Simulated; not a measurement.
# Ra (Im-3m): further runs, part 2 of 2

The steps go on from the part before.

## Step 4: Atomic charges, PBE exchange only, collinear spin, random start (cell strained at random)

Input file input.yaml:

```yaml
crystal:
  lattice:
    - [-2.691961, 2.549869, 2.579269]
    - [2.669344, -2.601817, 2.6086]
    - [2.566569, 2.476425, -2.631218]
  atoms:
    - { symbol: Ra, position: [0.001207, 0.001447, 0.000887], spin: 1.0 }
kpoints:
  mp_grid: { grid: [7, 7, 7] }
scf:
  occupations: { method: fermi_dirac, width: 0.025 }
hamiltonian:
  xc: { exchange: pbe, correlation: none }
  pseudopotentials:
    kind: all_electron
    lapw: { basis_error: 0.01 }
    dirac_shells: { Ra: ["4p", "4d"] }
magnetization:
  spin_polarized: true
  initial_magnetization: 1.0
  spin_locking: { lock_magnetization: hard }
output:
  forces: true
  stress: true
  eigenvalues: true
  populations: true
```

Potentials or basis: all-electron LAPW, inner shells corrected to Dirac's equation.

On the command line:

```console
> dft run input.yaml --threads 1 --pin off --max-ram 2560MiB --backend cpu --events-out ev --progress --plain --runs-dir out
```

Standard output:

```text
Warning: RAYON_NUM_THREADS=1 ignored (pool sized by the plan → 1); use --threads N
Ra: projections on atomic orbitals take those of the free atom 1s2 2s2 2p6 3s2 3p6 3d10 4s2 4p6 4d10 4f14 5s2 5p6 5d10 6s2 6p6 7s2, of charge +0.00 (hamiltonian.pseudopotentials.projection_atoms)
LAPW: plane waves up to 3.810 Å⁻¹, error target 1.0e-2 eV per atom; small_component_spin mean_spin; Ra in spheres of 2.173 Å, 20 of its electrons in bands, Dirac shells [2p, 3p, 4p, 3d, 4d] (how accurate: hamiltonian.pseudopotentials.lapw.basis_error, Limitations)
Engine: dft, x86_64-unknown-linux-gnu
Pseudopotentials: kind: all_electron
Pseudopotential: Ra, LAPW, valence charge 20, lapw/all_electron/scalar/gaussian/Ra, Koelling and Harmon's equation with Dirac's for 2p 3p 4p 3d 4d, gaussian nucleus
Functional definition: unnamed
  exchange = pbe_x
  correlation = 0
Crystal: 1 atoms, lattice volume = 68.216 Å³
Basis set: ecut = 55.29548671248808 eV, 59 PW (Γ), exchange–correlation at level 2
Bands: 15, of which v1, the nominal top of the filled ones, is band 10 counted from 1 (9 counted from 0)
Symmetry: 2 space group operations
Space group: P-1 (ITA 2), of the structure as read, at distance tolerance 4.1e-5 Å
Magnetic group: BNS 2.4 (UNI 4), of the structure as read, at distance tolerance 4.1e-5 Å
k-points: 172 of 343
Non-local potential: Ra, projectors of the file, none
Initial density: superposition of atomic densities (chi_scale 0.1, normalization cell)
Starting moments: Σ|m| = 1 μB on 1 of 1 site
Initial wavefunctions: plane waves of lowest kinetic energy (no species holds an atomic orbital)
Functional: x = pbe(κ = 0.804, μ = 0.2195149727645171), c = none
iter 1 solved again at ethr=1.52e-5 eV; its pass at ethr=1.00e-1 eV (dr2=3.05e-3 eV) is discarded
SCF iter   1: F=—  HF=-681173.731587 eV  |F-HF|=—  |Δ(HF+E_count)|=         —  Δρ=1.71e-3 (↑1.71e-3 ↓2.44e-4)  dr2=3.07e-3  dr2_m=5.28e-4  M=1.000 μB ∫|m|=1.000 μB  β_m=0.30  ethr=1.52e-5  ⟨swp⟩=6.3  Hψ=42166  notcnv=0
preconditioner: auto → Kerker (q_TF=auto, 2.224 Å⁻¹)  [metal: Δε(μ)=0.003 eV  Ē_g=3.425 eV  σ=0.025 eV  W_gap=0.03  n_scr=12 (ndim 8)  ℏωp=6.4 eV  f_vac=0.000  D(μ)=2.79/eV (n_scr^D=18)]
spin=Collinear: Kerker preconditioning applied to the charge; magnetization (m = ρ↑ − ρ↓) channel mixes plain (no charge-response kernel on spin).
SCF iter   2: F=—  HF=-681173.738792 eV  |F-HF|=—  |Δ(HF+E_count)|=   7.21e-3  Δρ=1.52e-3 (↑1.52e-3 ↓1.97e-4)  dr2=2.76e-3  dr2_m=3.83e-4  M=1.000 μB ∫|m|=1.000 μB  β_m=0.65  ethr=1.52e-5  ⟨swp⟩=2.8  Hψ=18595  notcnv=0  defer=1
[... 10 lines left out ...]
SCF iter  12: F=-681173.757919 eV  HF=-681173.757919 eV  |F-HF|=1.40e-9  |Δ(HF+E_count)|=   1.08e-8  Δρ=3.31e-7 (↑3.31e-7 ↓1.90e-7)  dr2=2.46e-10  dr2_m=2.50e-11  M=1.000 μB ∫|m|=1.000 μB  ethr=4.12e-12  ⟨swp⟩=3.7  Hψ=18444  notcnv=0
SCF 1 converged in 12 iterations: F = -681173.757919 eV  dr2 = 2.46e-10
SCF converged after 12 iterations
Stability checked in part: among states of this total moment the steps that led to this state did not find it unstable. No probe was made; neither looks for a lower state of another moment (fixed_total_moment; see scf.lower_state_search)
Magnetization: 1.0000 μB (10.5000 up, 9.5000 down)
Absolute magnetization: 1.0000 μB (∫|ρ↑−ρ↓|)
Spin contamination: 0.0045 ħ² per cell (⟨S²⟩ above its minimum at these occupations)
Per-site moments (μB) at R_I (Å): [(0.5525490285049202, 2.1729153385935147)]
Free energy (F): -681173.757919 eV
Harris-Foulkes:  -681173.757919 eV  (|F-HF|=1.40e-9)
Internal energy: -681173.753299 eV  (E = F + TS)
E sigma→0 (E₀):  -681173.755609 eV
Entropy (-TS):   -0.004620 eV (-4.620 meV/atom)
Fermi energy:    10.456975 (↑ 10.654799, ↓ 10.259150) eV
--- Per-component energies (eV) ---
  E_band       = -578.645899
  E_kinetic    = 815153.618891
  E_xc         = -11867.431446
  E_electrostatic = -1484459.940744  (all electrons and nuclei)
  E_smearing   = -0.004620  (= −TS)
  E_closure    = 0.000000  (closes the sum)
  E_atoms      = -681173.816329  (free atoms, spherical and without spin; not in F)
  Σ components = -681173.757919   (vs F -681173.757919, Δ=0.00e0)
  Basis errors (estimates in eV, not in F): energy 3.7e-3 per atom: plane waves 3.6e-3 (2.0e-3 summed), levels above the bands 1.8e-71, relativity 2.4e-6, radial functions 8.2e-5, core shells 2.7e-6; eigenvalues (radial functions only) 1.9e-5; not estimated: angular momenta, meshes, grids; target (lapw.basis_error) 1.0e-2; muffin-tin radii Ra 2.173 Å
--- Forces (eV/Å), atoms counted from 1 ---
  atom   1  Ra     0.00000000     0.00000000     0.00000000
  max |Σ_I F_I| component: 0.00e0 eV/Å
--- Stress (GPa, compression-positive) ---
        3.142007       0.208517       0.057949
        0.208517       3.004433       0.126143
        0.057949       0.126143       3.038553
  P = ⅓ Tr σ = 3.0617 GPa (30.617 kbar)
--- Band table (eV; the first three rows and the last of 344) ---
  k-point 0 ↑: bands = ["-54.3878", "-54.3862", "-54.3813", "-54.3779", "-54.3770", "-20.4164", "-2.0514", "-2.0349", "-2.0010", "6.6749", "11.9858", "12.2262", "12.3761", "13.3356", "13.7081"]
  k-point 1 ↑: bands = ["-54.3878", "-54.3862", "-54.3813", "-54.3779", "-54.3770", "-20.4092", "-2.1530", "-2.0779", "-2.0517", "7.1235", "11.8437", "11.9369", "12.4798", "12.8677", "13.1990"]
  k-point 2 ↑: bands = ["-54.3877", "-54.3862", "-54.3813", "-54.3779", "-54.3769", "-20.3931", "-2.4534", "-2.1816", "-2.0534", "8.1426", "11.1078", "11.2060", "13.1221", "13.3047", "13.6565"]
  k-point 171 ↓: bands = ["-54.3721", "-54.3667", "-54.3599", "-54.3565", "-54.3549", "-20.2953", "-2.2377", "-1.9572", "-1.9422", "9.9131", "11.6458", "11.7452", "14.3858", "14.7093", "15.3188"]
--- Löwdin populations: 1 site ---
  site symbol       q [e]    m [muB]
     0     Ra     87.2168     0.3065
  spilling = 0.008900 (of n_electrons = 88.000000)
```

populations.tsv:

```text
# site	symbol	l	j	q_up	q_dn
# orbitals = lowdin
# n_electrons = 88.000000
# spilling = 0.008900
# projection_atom_Ra: 1s2 2s2 2p6 3s2 3p6 3d10 4s2 4p6 4d10 4f14 5s2 5p6 5d10 6s2 6p6 7s2
0	Ra	0_1S	-	1.000000	1.000000
0	Ra	0_2S	-	1.000000	1.000000
0	Ra	0_3S	-	0.999997	0.999996
0	Ra	0_4S	-	0.999982	0.999971
0	Ra	0_5S	-	0.999826	0.999716
0	Ra	0_6S	-	0.997603	0.995833
0	Ra	0_7S	-	0.768736	0.467033
0	Ra	1_2P	-	2.999999	2.999999
0	Ra	1_3P	-	2.999998	2.999998
0	Ra	1_4P	-	2.999995	2.999995
0	Ra	1_5P	-	2.999983	2.999961
0	Ra	1_6P	-	2.995577	2.992711
0	Ra	2_3D	-	4.999998	4.999998
0	Ra	2_4D	-	4.999993	4.999993
0	Ra	2_5D	-	4.999976	4.999966
0	Ra	3_4F	-	6.999989	6.999989
```

It took 29 s on 1 thread of Intel Xeon Platinum 8375C at 2.90GHz (Ice Lake), shared host; peak memory 0.34 GiB.

These settings aren't checked as converged (typed here: hamiltonian.pseudopotentials.lapw.basis_error = 0.01): the numbers below hold their error.

What came out:

```
Free energy     : -681173.7579 eV
Pressure        : 3.1 GPa
Absolute moment : 1.00 μB per cell
Site moments    : Ra +0.55 μB
```

Caveat: spin-orbit coupling is left out, which moves the levels of the heavy elements; the total moment is fixed, so each spin has its own Fermi level.

## Step 5: Single point, PBE

Input file input.yaml:

```yaml
crystal:
  lattice:
    - [-2.574, 2.574, 2.574]
    - [2.574, -2.574, 2.574]
    - [2.574, 2.574, -2.574]
  atoms:
    - { symbol: Ra, position: [0.0, 0.0, 0.0] }
kpoints:
  mp_grid: { grid: [4, 4, 4] }
scf:
  occupations: { method: fermi_dirac, width: 0.03 }
hamiltonian:
  xc: pbe
  pseudopotentials: { kind: all_electron, lapw: { basis_error: 0.003 } }
output:
  forces: true
  stress: true
  eigenvalues: true
```

Potentials or basis: all-electron LAPW, scalar-relativistic.

On the command line:

```console
> dft run input.yaml --threads 1 --pin off --max-ram 2560MiB --backend cpu --events-out ev --progress --plain --runs-dir out
```

Run time: 1.2 s. Hardware: 1 thread of Intel Xeon Platinum 8375C at 2.90GHz (Ice Lake), shared host; peak memory 0.22 GiB.

It converged, with:

* Free energy: -679279.4343 eV
* Pressure: 0.4 GPa
* Band gap on the k mesh: none (metal or under the smearing width)

Levels at points of the mesh, in eV from the Fermi level:
| k point | band 6 | band 7 | band 8 | band 9 | band 10 | band 11 | band 12 | band 13 | band 14 |
| --- | --- | --- | --- | --- | --- | --- | --- | --- | --- |
| (0.00, 0.00, 0.00) | -31.06 | -12.56 | -12.56 | -12.56 | -3.39 | 1.89 | 1.89 | 1.89 | 3.41 |
| (0.00, 0.00, -0.50) | -31.03 | -13.16 | -12.76 | -12.57 | -1.32 | 0.61 | 1.23 | 3.26 | 4.03 |
| (-0.50, -0.50, -0.50) | -31.01 | -12.98 | -12.98 | -12.98 | -0.73 | -0.73 | 3.77 | 3.77 | 3.77 |

Caveat: the k mesh is coarse (spacing up to 0.43 Å⁻¹), so the values aren't converged; spin-orbit coupling is left out, which moves the levels of the heavy elements.

## Step 6: The runs side by side

| level | potentials or basis | spin | cell | k mesh | cutoff (eV) | smearing | other functionals evaluated on the density | basis error allowed | mesh quality | gap on the mesh (eV) | pressure (GPa) |
| --- | --- | --- | --- | --- | --- | --- | --- | --- | --- | --- | --- |
| revPBE+D3(BJ) | all-electron LAPW, relativistic spinors | SOC, no magnetisation | cell strained at random at fixed volume | 5 × 5 × 5 | 73 | methfessel-paxton 0.05 eV | - | 0.001 eV/atom | coarse | none | -0.1 |
| PBE exchange only | all-electron LAPW, scalar-relativistic | off | volume scaled by 1.15 | 7 × 7 × 7 | 64 | fermi-dirac 0.1 eV | LDA, PBE, PBEsol | 0.001 eV/atom | not flagged | none | 1.3 |
| PBE | all-electron LAPW, scalar-relativistic | off | as given | 4 × 4 × 4 | 62 | fermi-dirac 0.03 eV | - | 0.003 eV/atom | coarse | none | 0.4 |

Alike in all rows: task single point.

Caveats: some runs use coarse meshes; spin-orbit coupling is left out, which moves the levels of the heavy elements (some runs); the k mesh is thin for a metal, which can move the energy by tens of meV per atom (some runs); pairwise dispersion overbinds metals, which lowers pressure and volume (some runs).

Compare energies only between runs with the same functional and basis.
